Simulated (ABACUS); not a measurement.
# LaSb (Fm-3m) in ABACUS: equation of state

How stiff is LaSb in PBE, and what volume does it want? The cell is scaled to several volumes.

Program: ABACUS 3.10.1. These are calculated values, not measurements. Logs are shortened: lines on timing, memory, paths and dates and some standing lists are left out, and cuts for length are marked.

### Step 1. The structure

Symmetry: Fm-3m, No. 225, cubic system. The conventional cell has a = 6.490 Å, b = 6.490 Å, c = 6.490 Å, α = 90.00°, β = 90.00°, γ = 90.00°. Around La (site symmetry m-3m) lie 6 Sb at 3.25 Å. Sb (site symmetry m-3m) has 6 La at 3.25 Å as nearest neighbours.

### Step 2. Equation of state, PBE, 32.12 Å³/atom (volume scaled by 0.94)

INPUT reads:

```
INPUT_PARAMETERS
suffix              LaSb
calculation         scf
basis_type          pw
pseudo_dir          ./
symmetry            1
dft_functional      pbe
ecutwfc             111
pseudo_rcut         10
nspin               1
nbands              17
ks_solver           dav
smearing_method     fd
smearing_sigma      0.00367493
scf_thr             1e-08
scf_nmax            100
mixing_type         broyden
mixing_beta         0.7
cal_force           1
cal_stress          1
kpar                4
```

STRU reads:

```
ATOMIC_SPECIES
La 138.9055 La.upf
Sb 121.7600 Sb.upf

LATTICE_CONSTANT
1.8897261246

LATTICE_VECTORS
0.0000000000 3.1787569228 3.1787569228
3.1787569228 0.0000000000 3.1787569228
3.1787569228 3.1787569228 0.0000000000

ATOMIC_POSITIONS
Direct

La
0.0
1
0.0000000000 0.0000000000 0.0000000000 1 1 1

Sb
0.0
1
0.5000000000 0.5000000000 0.5000000000 1 1 1
```

KPT reads:

```
K_POINTS
0
Gamma
7 7 7 0 0 0
```

Potentials or basis: PseudoDojo NC SR 0.4.1 PBE standard, plane waves.

Started as:

```console
$ OMP_NUM_THREADS=1 mpirun -np 4 abacus > log
```

running log:

```text
ABACUS v3.10.1

               Atomic-orbital Based Ab-initio Computation at UStc

 ------------------------------------------------------------------------------------

 READING GENERAL INFORMATION
                           global_out_dir = OUT.LaSb/
                           global_in_card = INPUT
                               pseudo_dir = ./
                              orbital_dir =
                                    DSIZE = 4
                                    GSIZE = 1

 READING UNITCELL INFORMATION
                                    ntype = 2
                  lattice constant (Bohr) = 1.88973
              lattice constant (Angstrom) = 1

 READING ATOM TYPE 1
                               atom label = La
                      L=0, number of zeta = 1
                      L=1, number of zeta = 1
                      L=2, number of zeta = 1
             number of atom for this type = 1

 READING ATOM TYPE 2
                               atom label = Sb
                      L=0, number of zeta = 1
                      L=1, number of zeta = 1
                      L=2, number of zeta = 1
             number of atom for this type = 1

                        TOTAL ATOM NUMBER = 2
DIRECT COORDINATES
    atom                   x                   y                   z     mag                  vx                  vy                  vz
taud_La1            0.0000000000        0.0000000000        0.0000000000  0.0000        0.0000000000        0.0000000000        0.0000000000
taud_Sb1            0.5000000000        0.5000000000        0.5000000000  0.0000        0.0000000000        0.0000000000        0.0000000000

                          Volume (Bohr^3) = 433.509
                             Volume (A^3) = 64.2394

 Lattice vectors: (Cartesian coordinate: in unit of a_0)
                   +0            +3.17876            +3.17876
             +3.17876                  +0            +3.17876
             +3.17876            +3.17876                  +0
 Reciprocal vectors: (Cartesian coordinate: in unit of 2 pi/a_0)
            -0.157294           +0.157294           +0.157294
            +0.157294           -0.157294           +0.157294
            +0.157294           +0.157294           -0.157294
 The esolver type has been set to : ksdft_pw

                PAO radial cut off (Bohr) = 10

 Read in pseudopotential file is La.upf
                     pseudopotential type = NC
          exchange-correlation functional = PBE
                 nonlocal core correction = 1
                        valence electrons = 11
                                     lmax = 3
                           number of zeta = 4
                     number of projectors = 8
                           L of projector = 0
                           L of projector = 0
                           L of projector = 1
                           L of projector = 1
[... 172 lines left out ...]
 projector 3 L=1
 projector 4 L=1
 projector 5 L=2
 projector 6 L=2
      TOTAL NUMBER OF NONLOCAL PROJECTORS = 50

 Init Non-Local PseudoPotential table :
 Init Non-Local-Pseudopotential done.

                                     npwx = 8609

 Make real space PAO into reciprocal space.
       max mesh points in Pseudopotential = 1001
     dq(describe PAO in reciprocal space) = 0.01
                                    max q = 1269

 number of pseudo atomic orbitals for La is 4
WARNING: norm of atomic wavefunction # 3 of atomic type La is 0.999607, renormalized
WARNING: norm of atomic wavefunction # 4 of atomic type La is 0.997969, renormalized

 number of pseudo atomic orbitals for Sb is 3
WARNING: norm of atomic wavefunction # 3 of atomic type Sb is 0.999907, renormalized

 -------------------------------------------
 SELF-CONSISTENT
 -------------------------------------------
                                 init_chg = atomic

 PW ALGORITHM --------------- ION=   1  ELEC=   1--------------------------------

 Notice: Threshold on eigenvalues was too large.
 hsover_error=0.26 > DRHO=0.0257867
 Origin diag ethr = 0.01
 New diag ethr = 9.91797e-05

 Density error is 0.0218542302224
                          Error Threshold = 9.91797204639e-05
----------------------------------------------------------
     Energy           Rydberg                 eV
----------------------------------------------------------
 E_KohnSham     -252.3012655659      -3432.7348243081
 E_Harris       -251.9218669339      -3427.5728410986
 E_Fermi        0.7748284020         10.5420812388
----------------------------------------------------------
[... 63 lines left out ...]
 Density error is 1.00365061906e-09
                          Error Threshold = 7.66316515021e-11
----------------------------------------------------------
     Energy           Rydberg                 eV
----------------------------------------------------------
 E_KohnSham     -252.3037809853      -3432.7690483440
 E_KS(sigma->0) -252.3036725163      -3432.7675725478
 E_Harris       -252.3040354105      -3432.7725099764
 E_band         -13.5855697433       -184.8411590851
 E_one_elec     -82.7273560627       -1125.5634229276
 E_Hartree      54.7556729044        744.9891493246
 E_xc           -62.3558022776       -848.3942143370
 E_Ewald        -161.9760786115      -2203.7976088117
 E_entropy(-TS) -0.0002169380        -0.0029515923
 E_descf        0.0000000000         0.0000000000
 E_exx          0.0000000000         0.0000000000
 E_Fermi        0.7857498841         10.6906756259
----------------------------------------------------------

 charge density convergence is achieved
 final etot is -3432.7690483 eV
 EFERMI = 10.690675626 eV

 STATE ENERGY(eV) AND OCCUPATIONS    NSPIN == 1
 1/5 kpoint (Cartesian) = 0.0000 0.0000 0.0000 (8609 pws)
       1       -21.5702     0.00583090
       2       -17.0260     0.00583090
       3       -17.0260     0.00583090
       4       -16.9924     0.00583090
       5       -16.9924     0.00583090
       6       -16.9924     0.00583090
[... 9 lines left out ...]
      16        12.8137    2.11323e-21
[... 64 lines left out ...]
       5       -16.9917      0.0349854
       6       -16.9917      0.0349854
[... 9 lines left out ...]
      16        12.6231    5.73860e-19
      17        12.8889    2.82327e-21

------------------------------------------------------------------------------------------
 TOTAL-FORCE (eV/Angstrom)
------------------------------------------------------------------------------------------
                       La1         0.0000000000         0.0000000000         0.0000000000
                       Sb1         0.0000000000         0.0000000000         0.0000000000
------------------------------------------------------------------------------------------

----------------------------------------------------------------
 TOTAL-STRESS (KBAR)
----------------------------------------------------------------
        55.4287245484        -0.0000000000         0.0000000000
        -0.0000000000        55.4287245484         0.0000000000
        -0.0000000000         0.0000000000        55.4287245484
----------------------------------------------------------------
 TOTAL-PRESSURE: 55.428725 KBAR

 --------------------------------------------
 !FINAL_ETOT_IS -3432.7690483439560012 eV
 --------------------------------------------
```

Wall time 28 s (4 MPI ranks of Intel Xeon Platinum 8375C at 2.90GHz (Ice Lake), shared host); peak memory 0.64 GiB.

Results:

- Free energy: -3432.7690 eV
- Pressure: 5.5 GPa
- Band gap on the k mesh: none (metal or under the smearing width)

### Step 3. Equation of state, PBE, 32.80 Å³/atom (volume scaled by 0.96)

INPUT is that of step 2.

STRU, as its differences from that of step 2:

```diff
@@ -8,5 +8,5 @@
 LATTICE_VECTORS
-0.0000000000 3.1787569228 3.1787569228
-3.1787569228 0.0000000000 3.1787569228
-3.1787569228 3.1787569228 0.0000000000
+0.0000000000 3.2011432725 3.2011432725
+3.2011432725 0.0000000000 3.2011432725
+3.2011432725 3.2011432725 0.0000000000
```

KPT is that of step 2.

Potentials or basis: PseudoDojo NC SR 0.4.1 PBE standard, plane waves.

Started as:

```console
$ OMP_NUM_THREADS=1 mpirun -np 4 abacus > log
```

It took 28 s on 4 MPI ranks of Intel Xeon Platinum 8375C at 2.90GHz (Ice Lake), shared host; peak memory 0.68 GiB.

Results (log left out):

```
Free energy            : -3432.8099 eV
Pressure               : 4.0 GPa
Band gap on the k mesh : none (metal or under the smearing width)
```

### Step 4. Equation of state, PBE, 33.49 Å³/atom (volume scaled by 0.98)

INPUT is that of step 3.

STRU, as its differences from that of step 3:

```diff
@@ -8,5 +8,5 @@
 LATTICE_VECTORS
-0.0000000000 3.2011432725 3.2011432725
-3.2011432725 0.0000000000 3.2011432725
-3.2011432725 3.2011432725 0.0000000000
+0.0000000000 3.2232208203 3.2232208203
+3.2232208203 0.0000000000 3.2232208203
+3.2232208203 3.2232208203 0.0000000000
```

KPT is that of step 3.

Started as:

```console
$ OMP_NUM_THREADS=1 mpirun -np 4 abacus > log
```

It took 27 s on 4 MPI ranks of Intel Xeon Platinum 8375C at 2.90GHz (Ice Lake), shared host; peak memory 0.68 GiB.

It converged, with:

```
Free energy            : -3432.8385 eV
Pressure               : 2.7 GPa
Band gap on the k mesh : none (metal or under the smearing width)
```

### Step 5. Equation of state, PBE, 34.17 Å³/atom

INPUT is that of step 4.

STRU, as its differences from that of step 4:

```diff
@@ -8,5 +8,5 @@
 LATTICE_VECTORS
-0.0000000000 3.2232208203 3.2232208203
-3.2232208203 0.0000000000 3.2232208203
-3.2232208203 3.2232208203 0.0000000000
+0.0000000000 3.2450000000 3.2450000000
+3.2450000000 0.0000000000 3.2450000000
+3.2450000000 3.2450000000 0.0000000000
```

KPT is that of step 4.

Started as:

```console
$ OMP_NUM_THREADS=1 mpirun -np 4 abacus > log
```

It took 32 s on 4 MPI ranks of Intel Xeon Platinum 8375C at 2.90GHz (Ice Lake), shared host; peak memory 0.68 GiB.

It converged, with:

* Free energy: -3432.8562 eV
* Pressure: 1.5 GPa
* Band gap on the k mesh: none (metal or under the smearing width)

### Step 6. Equation of state, PBE, 34.85 Å³/atom (volume scaled by 1.02)

INPUT is that of step 5.

STRU, as its differences from that of step 5:

```diff
@@ -8,5 +8,5 @@
 LATTICE_VECTORS
-0.0000000000 3.2450000000 3.2450000000
-3.2450000000 0.0000000000 3.2450000000
-3.2450000000 3.2450000000 0.0000000000
+0.0000000000 3.2664906925 3.2664906925
+3.2664906925 0.0000000000 3.2664906925
+3.2664906925 3.2664906925 0.0000000000
```

KPT is that of step 5.

Potentials or basis: PseudoDojo NC SR 0.4.1 PBE standard, plane waves.

Started as:

```console
$ OMP_NUM_THREADS=1 mpirun -np 4 abacus > log
```

Wall time 29 s (4 MPI ranks of Intel Xeon Platinum 8375C at 2.90GHz (Ice Lake), shared host); peak memory 0.68 GiB.

It converged, with:

```
Free energy            : -3432.8639 eV
Pressure               : 0.4 GPa
Band gap on the k mesh : none (metal or under the smearing width)
```

### Step 7. Equation of state, PBE, 35.54 Å³/atom (volume scaled by 1.04)

INPUT is that of step 6.

STRU, as its differences from that of step 6:

```diff
@@ -8,5 +8,5 @@
 LATTICE_VECTORS
-0.0000000000 3.2664906925 3.2664906925
-3.2664906925 0.0000000000 3.2664906925
-3.2664906925 3.2664906925 0.0000000000
+0.0000000000 3.2877022654 3.2877022654
+3.2877022654 0.0000000000 3.2877022654
+3.2877022654 3.2877022654 0.0000000000
```

KPT is that of step 6.

Started as:

```console
$ OMP_NUM_THREADS=1 mpirun -np 4 abacus > log
```

Wall time 25 s (4 MPI ranks of Intel Xeon Platinum 8375C at 2.90GHz (Ice Lake), shared host); peak memory 0.68 GiB.

The run converged. Its results:

```yaml
Free_energy: -3432.8626 eV
Pressure: -0.6 GPa
Band_gap_on_the_k_mesh: none (metal or under the smearing width)
```

### Step 8. Equation of state, PBE, 36.22 Å³/atom (volume scaled by 1.06)

INPUT is that of step 7.

STRU, as its differences from that of step 7:

```diff
@@ -8,5 +8,5 @@
 LATTICE_VECTORS
-0.0000000000 3.2877022654 3.2877022654
-3.2877022654 0.0000000000 3.2877022654
-3.2877022654 3.2877022654 0.0000000000
+0.0000000000 3.3086436088 3.3086436088
+3.3086436088 0.0000000000 3.3086436088
+3.3086436088 3.3086436088 0.0000000000
```

KPT is that of step 7.

Started as:

```console
$ OMP_NUM_THREADS=1 mpirun -np 4 abacus > log
```

It took 30 s on 4 MPI ranks of Intel Xeon Platinum 8375C at 2.90GHz (Ice Lake), shared host; peak memory 0.72 GiB.

The run converged. Its results:

```yaml
Free_energy: -3432.8532 eV
Pressure: -1.5 GPa
Band_gap_on_the_k_mesh: none (metal or under the smearing width)
```

### Step 9. Equation of state, PBE

Potentials or basis: PseudoDojo NC SR 0.4.1 PBE standard, plane waves.

No new run: the results of the series are fitted here.

Results:

```yaml
Equilibrium_volume: 35.09 Å³/atom
Bulk_modulus: 52 GPa
Pressure_derivative_of_the_bulk_modulus: 4.2
```

Energy against volume, from the lowest point:
```tsv
volume (Å³/atom)	energy (meV/atom)
32.120	47.41
32.803	26.99
33.487	12.66
34.170	3.84
34.853	0.00
35.537	0.64
36.220	5.34
```

The run has no spin-orbit coupling, so splittings on La, Sb are missing. PBE usually gives volumes a little too large and moduli too small.
